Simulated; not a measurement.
# TiCo3 (Pm-3m): settings compared, part 2 of 2

Earlier steps stand in the parts before.

## 8. Single point, r2SCAN, collinear spin, ferromagnetic start, 12.07 Å³/atom (volume scaled by 1.06)

File input.yaml:

```yaml
crystal:
  lattice:
    - [3.6410373889, 0.0, 0.0]
    - [0.0, 3.6410373889, 0.0]
    - [0.0, 0.0, 3.6410373889]
  atoms:
    - { symbol: Co, position: [0.5, 0.5, 0.0], spin: 2.0 }
    - { symbol: Co, position: [0.5, 0.0, 0.5], spin: 2.0 }
    - { symbol: Co, position: [0.0, 0.5, 0.5], spin: 2.0 }
    - { symbol: Ti, position: [0.0, 0.0, 0.0], spin: 1.0 }
hamiltonian:
  xc: r2scan
  pseudopotentials: { kind: paw }
magnetization:
  spin_polarized: true
kpoints:
  mp_grid: { grid: [8, 8, 8] }
scf:
  occupations: { method: fermi_dirac, width: 0.05 }
output:
  forces: true
  stress: true
  eigenvalues: true
```

Run with:

```console
> dft run input.yaml --threads 2 --pin off --max-ram 5632MiB --backend cpu --events-out ev --progress --plain --runs-dir out
```

Run time: 63 s. Hardware: 2 threads of Intel Xeon at 2.50GHz (Skylake/Cascade Lake), shared host; peak memory 0.62 GiB.

It converged, with:

| Quantity | Value |
| --- | --- |
| Free energy | -17899.6549 eV |
| Pressure | -7.9 GPa |
| Band gap on the k mesh | none (metal or under the smearing width) |
| Net moment | 2.89 μB per cell |
| Absolute moment | 5.53 μB per cell |
| Site moments | Co +1.38; Ti -0.71 μB |

Caveat: the magnetic or orbital state may not be the lowest; the PAW data sets come from PBE, with cores solved anew for the run's functional, which leaves a small shift of forces and pressure; the starting moments weren't kept.

## 9. Equation of state, r2SCAN, collinear spin, ferromagnetic start

Potentials or basis: built-in PAW.

This step only gathers the single runs of the series.

Results:

```
Equilibrium volume                      : 11.55 Å³/atom
Bulk modulus                            : 201 GPa
Pressure derivative of the bulk modulus : 4.6
```

Energy against volume, from the lowest point:
```
volume (Å³/atom)  energy (meV/atom)
          10.701              45.22
          10.929              23.26
          11.157               8.90
          11.384               1.39
          11.612               0.00
          11.840               4.10
          12.067              13.04
```

Caveat: the magnetic or orbital state may not be the lowest; the PAW data sets were made with another functional, which shifts forces and pressure a little. Zero-point motion and thermal expansion aren't in these numbers.

## 10. Phonons, PBE, collinear spin, ferromagnetic start

File input.yaml:

```yaml
crystal:
  lattice:
    - [3.571, 0.0, 0.0]
    - [0.0, 3.571, 0.0]
    - [0.0, 0.0, 3.571]
  atoms:
    - { symbol: Co, position: [0.5, 0.5, 0.0], spin: 2.0 }
    - { symbol: Co, position: [0.5, 0.0, 0.5], spin: 2.0 }
    - { symbol: Co, position: [0.0, 0.5, 0.5], spin: 2.0 }
    - { symbol: Ti, position: [0.0, 0.0, 0.0], spin: 1.0 }
hamiltonian:
  xc: pbe
  pseudopotentials: { kind: paw }
magnetization:
  spin_polarized: true
kpoints:
  mp_grid: { grid: [6, 6, 6] }
scf:
  occupations: { method: fermi_dirac, width: 0.05 }
phonons:
  method: dfpt
```

Potentials or basis: built-in PAW.

Run with:

```console
> dft run input.yaml --threads 2 --pin off --max-ram 5632MiB --backend cpu --events-out ev --progress --plain --runs-dir out
```

What it wrote:

```text
Warning: RAYON_NUM_THREADS=2 ignored (pool sized by the plan → 2); use --threads N
zone centre: on kpoints.mp_grid the ground state, and the responses unless they are solved on pairs of k-points, stand on 64 of the mesh's 216 k-points, reduced under 8 symmetry operations, with k and −k counted as one. Each operation leaves every solved displacement unchanged or reverses it
Engine: dft, x86_64-unknown-linux-gnu
Pseudopotentials: kind: paw
Pseudopotential: Co, paw, valence charge 17, recommended cutoff 420 eV (normal), Co.paw
Pseudopotential: Ti, paw, valence charge 12, recommended cutoff 420 eV (normal), Ti.paw
Functional definition: PBE
  parameter kappa = 0.804
  parameter beta = 0.06672455060314922
  exchange = pbe_x(kappa = kappa, mu = beta*pi^2/3)
  correlation = pbe_c(beta = beta)
Crystal: 4 atoms, lattice volume = 45.538 Å³
Basis set: ecut = 420 eV, 895 PW (Γ), exchange–correlation on 48×48×48 points (8 copies of the dense FFT grid, shifted against one another)
Bands: 42, of which v1, the nominal top of the filled ones, is band 32 counted from 1 (31 counted from 0)
Symmetry: 48 space group operations
Space group: Pm-3m (ITA 221), of the structure as read, at distance tolerance 3.6e-5 Å
Magnetic group: BNS 221.92 (UNI 1594), of the structure as read, at distance tolerance 3.6e-5 Å
k-points: 20 of 216
Non-local potential: Co, projectors of the file, l = 0: 3, l = 1: 2, l = 2: 3, l = 3: 1
Non-local potential: Ti, projectors of the file, l = 0: 3, l = 1: 2, l = 2: 3, l = 3: 1
PAW form: soft (Blöchl's): semilocal exchange-correlation on the pseudo side does not see the compensation charge
PAW one-centre angular grid: Co, 590 points (default); XC on 64 Gauss nodes
PAW one-centre angular grid: Ti, 590 points (default); XC on 64 Gauss nodes
Initial density: superposition of atomic densities (chi_scale 0.1, normalization cell)
Starting moments: Σ|m| = 7 μB on 4 of 4 sites
Initial wavefunctions: pseudopotential atomic-orbital guess
Functional: x = pbe(κ = 0.804, μ = 0.2195149727645171), c = pbe(β = 0.06672455060314922)
SCF 1 converged in 12 iterations: F = -17879.178540 eV  dr2 = 1.52e-8
WARN: a single point of the input's cell can leave the moments in the input for a lower state (scf.lower_state_search): this run first made a single point of its cell. This run's own SCFs start from that state's density, with starting moments (1.07, 1.07, 1.07, -0.35 Bohr magnetons, atom by atom). The single point did not stay on the moments in the input, or on the state to which they lead. To start from the moments in the input alone, type scf.lower_state_search: off (moments taken from a structure then have to be typed, crystal.atoms[].spin). Where the structure was relaxed on those moments, relax it in this state first. Of the state that the single point found these notices stand: seeded_moment_not_kept.
Bands: 40, of which v1, the nominal top of the filled ones, is band 32 counted from 1 (31 counted from 0)
k-points: 64 of 216 (irreducible under 8 space group operations)
Initial density: read from a saved state, or passed on in memory by an earlier SCF of this step, an earlier step, the calling program or the single point that the run made first
Stability of the state it starts from, as read at its close in the collinear treatment: not read negative (Ritz values of 1 − χ₀K, real part plus size of imaginary part, from 0.80 to 0.91, by its mixing steps under the symmetry group of the SCF that read it); its run was given moments
Starting moments: Σ|m| = 3.56 μB on 4 of 4 sites; this step starts from the density that it was given
iter 1 solved again at ethr=8.29e-9 eV; its pass at ethr=3.10e-3 eV (dr2=5.22e-6 eV) is discarded
SCF iter   1: F=—  HF=-17879.178540 eV  |F-HF|=—  |Δ(HF+E_count)|=         —  Δρ=3.03e-6 (↑2.07e-6 ↓3.03e-6)  dr2=1.47e-8  dr2_m=1.06e-10  M=2.640 μB ∫|m|=3.798 μB  β_m=0.30  ethr=8.29e-9  ⟨swp⟩=4.0  Hψ=33146  notcnv=0
preconditioner: auto → Kerker (q_TF=auto, 2.880 Å⁻¹)  [metal: Δε(μ)=0.002 eV  Ē_g=9.829 eV  σ=0.050 eV  W_gap=0.01  n_scr=18 (ndim 8)  ℏωp=33.5 eV  f_vac=0.000  D(μ)=4.37/eV (n_scr^D=56)]
spin=Collinear: Kerker preconditioning applied to the charge; magnetization (m = ρ↑ − ρ↓) channel mixes plain (no charge-response kernel on spin).
SCF iter   2: F=—  HF=-17879.178540 eV  |F-HF|=—  |Δ(HF+E_count)|=   3.46e-9  Δρ=1.73e-6 (↑1.73e-6 ↓1.29e-6)  dr2=2.27e-9  dr2_m=3.29e-11  M=2.640 μB ∫|m|=3.798 μB  β_m=0.26  ethr=2.33e-11  ⟨swp⟩=2.2  Hψ=7710  notcnv=0
SCF iter   3: F=—  HF=-17879.178540 eV  |F-HF|=—  |Δ(HF+E_count)|=  2.11e-10  Δρ=4.37e-7 (↑4.37e-7 ↓3.73e-7)  dr2=3.64e-10  dr2_m=1.61e-11  M=2.640 μB ∫|m|=3.798 μB  β_m=0.40  ethr=3.60e-12  ⟨swp⟩=2.4  Hψ=6626  notcnv=0
SCF iter   4: F=—  HF=-17879.178540 eV  |F-HF|=—  |Δ(HF+E_count)|=  3.27e-11  Δρ=3.86e-7 (↑3.86e-7 ↓2.38e-7)  dr2=1.14e-10  dr2_m=3.65e-12  M=2.640 μB ∫|m|=3.798 μB  β_m=0.57  ethr=1.00e-12  ⟨swp⟩=1.0  Hψ=5123  notcnv=0
SCF iter   5: F=-17879.178540 eV  HF=-17879.178540 eV  |F-HF|=3.64e-12  |Δ(HF+E_count)|=  1.09e-11  Δρ=7.99e-8 (↑5.03e-8 ↓7.99e-8)  dr2=5.58e-12  dr2_m=2.47e-13  M=2.640 μB ∫|m|=3.798 μB  ethr=1.00e-12  ⟨swp⟩=4.3  Hψ=21468  notcnv=0
SCF 2 converged in 5 iterations: F = -17879.178540 eV  dr2 = 5.58e-12
DFPT response loops at Γ: preconditioner auto → Kerker (q_TF=auto, 2.880 Å⁻¹) (partly filled bands, converged f_vac=0.000); β = 1.00, the filter's whole step (`scf.mixing.beta` (0.30) is not read by the response loops under this deck's `scf.mixing.preconditioner`; to damp them name `kerker` or `kerker_dos`, under which they read `scf.mixing.beta`, and type it under 1.00, their step now; both keys bind the ground state too); Broyden in place of MSR1
SCF converged after 5 iterations
Magnetization: 2.6400 μB (32.8200 up, 30.1800 down)
Absolute magnetization: 3.7983 μB (∫|ρ↑−ρ↓|, with the PAW one-centre terms)
Spin contamination: 0.1384 ħ² per cell (⟨S²⟩ above its minimum at these occupations)
Per-site moments (μB) at R_I (Å): [(1.067879950149336, 1.0415948051920791), (1.0678799501493361, 1.0415948051920791), (1.0678799501493363, 1.0415948051920791), (-0.34571091522990066, 1.0415948051920791)]
Free energy (F): -17879.178540 eV
Harris-Foulkes:  -17879.178540 eV  (|F-HF|=3.64e-12)
Internal energy: -17879.142854 eV  (E = F + TS)
E sigma→0 (E₀):  -17879.160697 eV
Entropy (-TS):   -0.035686 eV (-8.922 meV/atom)
Fermi energy:    18.440493 eV
--- Per-component energies (eV) ---
  E_band       = -830.662833
  E_kinetic    = 1644.843305
  E_local      = -9462.229606  (includes V_loc(G=0)·N_el)
  E_nonlocal   = 1366.966499
  E_hartree    = 4000.908932
  E_xc         = -578.245488
  E_vxc        = -742.587072  (∫ρ·V_xc dr)
  E_paw        = -5593.825233  (= ΣΔE_a)
  E_vpaw       = -1639.474308  (= ΣTr[D̂ρ^β])
  E_aug_tail   = 0.000338  (compensation charges beyond the density's cutoff)
  E_ewald      = -9257.561599
  E_smearing   = -0.035686  (= −TS)
  E_closure    = -0.000000  (closes the sum)
  Σ components = -17879.178540   (vs F -17879.178540, Δ=0.00e0)
--- Band table (eV; the first three rows and the last of 128) ---
  k-point 0 ↑: bands = ["-76.9965", "-76.9512", "-76.9512", "-40.3820", "-40.3820", "-40.3820", "-40.1781", "-40.1781", "-40.1781", "-40.1579", "-40.1579", "-40.1579", "-37.8590", "-14.1351", "-14.1351", "-14.1351", "10.2375", "13.7385", "13.7385", "13.9760", "14.5418", "14.5418", "14.5418", "16.6978", "16.6978", "16.6978", "17.5627", "17.5627", "18.1057", "18.4424", "18.4424", "18.4424", "20.6825", "20.6825", "21.5839", "21.5839", "21.5839", "21.8593", "21.8593", "21.8593"]
  k-point 1 ↑: bands = ["-76.9938", "-76.9538", "-76.9511", "-40.3766", "-40.3766", "-40.3730", "-40.1803", "-40.1803", "-40.1786", "-40.1708", "-40.1610", "-40.1610", "-37.8550", "-14.1523", "-14.1359", "-14.1359", "10.6090", "13.8647", "13.9644", "14.1273", "14.6626", "14.6942", "14.6942", "16.5580", "16.7887", "16.7887", "17.4225", "17.5798", "17.9360", "17.9360", "17.9676", "18.4427", "19.5966", "20.5351", "20.6524", "20.6524", "21.3662", "21.8336", "23.3088", "23.3088"]
  k-point 2 ↑: bands = ["-76.9868", "-76.9606", "-76.9511", "-40.3649", "-40.3649", "-40.3503", "-40.2009", "-40.1877", "-40.1877", "-40.1797", "-40.1652", "-40.1652", "-37.8469", "-14.1865", "-14.1375", "-14.1375", "11.6447", "13.9032", "14.5218", "14.5278", "14.9838", "15.1455", "15.1455", "16.1981", "16.7539", "16.7539", "17.0663", "17.2087", "17.2087", "17.4802", "17.6876", "17.7089", "18.4434", "19.8785", "19.8785", "20.2368", "21.0885", "21.7843", "25.3264", "25.3264"]
  k-point 63 ↓: bands = ["-75.6810", "-75.6810", "-75.6810", "-39.1225", "-39.0887", "-39.0887", "-39.0887", "-38.9174", "-38.9174", "-38.9174", "-38.8726", "-38.8726", "-38.1851", "-14.5157", "-14.5157", "-14.5157", "14.1324", "14.1324", "14.1324", "14.9441", "17.2579", "17.2579", "17.2579", "17.5491", "17.5491", "17.5491", "17.6389", "17.6389", "18.1971", "18.9981", "18.9981", "18.9981", "19.4474", "19.4474", "19.4474", "20.8004", "20.8004", "20.8004", "21.4499", "21.4499"]
--- Phonons (Γ-DFPT): 3 representative perturbations + reference, on 64 of 216 k-points (Σ response iterations 9) ---
  k mesh reduced under 8 symmetry operations, with k and −k counted as one. Each operation leaves every solved displacement unchanged or reverses it
  ASR residual: 1.063e-4 → 0.000e0 eV/Å²; symmetrization residual: 7.962e-6 eV/Å²
  ASR residual per site (eV/Å²): 1.06e-4 1.06e-4 1.06e-4 7.81e-5
  Γ frequencies (cm⁻¹): 0.00 0.00 0.00 194.20 194.20 194.20 215.18 215.18 215.18 298.84 298.84 298.84
  non-analytic LO–TO correction: not included (Born effective charges unavailable; polar crystals: no LO–TO splitting at Γ)
```

second_order_force_constants.tsv:

```text
# format = dft-second-order-force-constants/2
# a1_ang = 3.571e0 0e0 0e0
# a2_ang = 0e0 3.571e0 0e0
[... 77 lines left out ...]
1	0	0	0	0	0	-6.404888482645769e-1	1.2233507006747722e-30	1.8078062411314853e-31	4.019287398606535e-30	-3.8181980378159803e0	0e0	8.217301096052206e-32	0e0	-3.8181980378159794e0
1	1	0	0	0	1	9.394503139421364e0	-3.4225059065057435e-30	-1.3147681753683532e-31	-3.4225059065057435e-30	7.18067220697203e0	-0e0	-1.3147681753683527e-31	-0e0	9.394503139421365e0
[... 8 lines left out ...]
3	2	0	0	0	2	4.5572386865993053e-1	-1.0138095227254408e-30	-1.8078062411314853e-31	1.375370770951738e-30	-4.935816253340809e0	0e0	4.930380657631324e-32	0e0	-4.935816253340809e0
3	3	0	0	0	3	9.415908638021685e0	-8.997944700177164e-31	2.1895288505075267e-47	-8.997944700177164e-31	9.415908638021687e0	-0e0	-5.473822126268817e-48	-0e0	9.415908638021687e0
```

Wall time 2 min (2 threads of Intel Xeon at 2.50GHz (Skylake/Cascade Lake), shared host); peak memory 0.99 GiB.

What came out:

```yaml
Free_energy: -17879.1785 eV
Band_gap_on_the_k_mesh: none (metal or under the smearing width)
Net_moment: 2.64 μB per cell
Absolute_moment: 3.80 μB per cell
Site_moments: Co +1.07; Ti -0.35 μB
Highest_phonon_frequency_at_Γ: 299 cm⁻¹
```

Levels at points of the mesh, in eV from the Fermi level:
Spin up:
| k point | band 30 | band 31 | band 32 | band 33 | band 34 | band 35 | band 36 | band 37 |
| --- | --- | --- | --- | --- | --- | --- | --- | --- |
| (0.00, 0.00, 0.00) | 0.00 | 0.00 | 0.00 | 2.24 | 2.24 | 3.14 | 3.14 | 3.14 |
| (0.00, 0.00, -0.50) | -1.15 | -1.15 | -0.74 | 0.00 | 1.09 | 1.09 | 1.65 | 2.50 |
| (0.00, -0.50, 0.00) | -1.15 | -1.15 | -0.74 | 0.00 | 1.09 | 1.09 | 1.65 | 2.50 |
| (0.00, -0.50, -0.50) | -1.58 | -1.44 | -1.01 | -0.92 | 1.59 | 1.59 | 1.62 | 1.62 |
| (-0.50, 0.00, 0.00) | -1.15 | -1.15 | -0.74 | 0.00 | 1.09 | 1.09 | 1.65 | 2.50 |
| (-0.50, 0.00, -0.50) | -1.58 | -1.44 | -1.01 | -0.92 | 1.59 | 1.59 | 1.62 | 1.62 |
| (-0.50, -0.50, 0.00) | -1.58 | -1.44 | -1.01 | -0.92 | 1.59 | 1.59 | 1.62 | 1.62 |
| (-0.50, -0.50, -0.50) | -0.24 | -0.24 | -0.24 | 0.68 | 0.68 | 0.68 | 1.81 | 1.81 |
Spin down:
```tsv
k point	band 27	band 28	band 29	band 30	band 31	band 32	band 33	band 34	band 35	band 36
(0.00, 0.00, 0.00)	0.42	0.42	1.05	1.18	1.18	1.18	2.68	2.68	3.11	3.11
(0.00, 0.00, -0.50)	-0.64	-0.34	-0.25	-0.25	0.00	0.61	1.14	1.14	1.18	2.08
(0.00, -0.50, 0.00)	-0.64	-0.34	-0.25	-0.25	0.00	0.61	1.14	1.14	1.18	2.08
(0.00, -0.50, -0.50)	-1.41	-1.31	-0.37	-0.33	-0.33	-0.12	0.09	1.65	1.65	2.03
(-0.50, 0.00, 0.00)	-0.64	-0.34	-0.25	-0.25	0.00	0.61	1.14	1.14	1.18	2.08
(-0.50, 0.00, -0.50)	-1.41	-1.31	-0.37	-0.33	-0.33	-0.12	0.09	1.65	1.65	2.03
(-0.50, -0.50, 0.00)	-1.41	-1.31	-0.37	-0.33	-0.33	-0.12	0.09	1.65	1.65	2.03
(-0.50, -0.50, -0.50)	-0.80	-0.80	-0.24	0.56	0.56	0.56	1.01	1.01	1.01	2.36
```

Phonon frequencies in cm⁻¹ (negative: imaginary):
```
              q point                                frequencies
(0.000, 0.000, 0.000)  0 0 0 194 194 194 215 215 215 299 299 299
```
